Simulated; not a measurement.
**SrO2: what symmetry allows forces and stress to be**

```yaml
crystal:
  lattice:
    - [-1.78320, 1.78320, 3.28820]
    - [1.90418, -1.90418, 3.41933]
    - [1.83770, 1.95867, -3.35376]
  atoms:
    - { symbol: Sr, position: [0.00000, 0.00000, 0.00000] }
    - { symbol: O, position: [0.39668, 0.40598, 0.00000] }
    - { symbol: O, position: [0.60332, 0.59402, 0.00000] }
```

These are results of DFT PBE, scalar-relativistic, plane waves, PAW, not measurements.

Settings: cutoff 420 eV, Γ-centred mesh 12×12×12 on the computed 3-atom cell, Gaussian smearing of 0.02 eV; no spin polarisation.

This distorted cell has space group C2/m, with 4 operations.

Task: Without a calculation: in which directions can each atom feel a force?

Result: A force must be left unchanged by every operation that keeps its atom in place, so it lies in the space that those operations leave fixed. Atoms that the group maps onto each other feel forces of one size.
```tsv
atom	site symmetry	operations at the site	equivalent to atom	allowed force (Cartesian)
Sr1	2/m	4	1	none
O2	m	2	2	in the plane normal to (0.71, 0.71, 0.00)
O3	m	2	2	in the plane normal to (0.71, 0.71, 0.00)
```

That leaves 2 independent force components of 9. A relaxation in this cell that keeps the symmetry moves the atoms in these directions alone.

Task: And the stress tensor?

Result: It must be invariant under the point group, which leaves 4 independent components: xx = yy. Further linear relations between components hold in this frame.

Task: Do the computed values obey this?

Result: Yes. Forces (eV/Å):
```
Sr1  0.000  0.000  0.000
O2   0.050 -0.050 -6.590
O3  -0.050  0.050  6.590
```

Stress (GPa, compression positive, xx yy zz yz xz xy): -7.70 -7.70 23.87 1.58 -1.58 -0.72. The program imposes the same operations on density, forces and stress, so this confirms the analysis and is no independent test of the calculation.

Cost: the PBE single point behind this (3 atoms in its input) took 7.6 s on one thread (processor not recorded). Launch command: `dft run input.yaml --threads 1 --pin off --max-ram 1331MiB --backend cpu --events-out ev --progress --plain --runs-dir out`. The program was a development build.
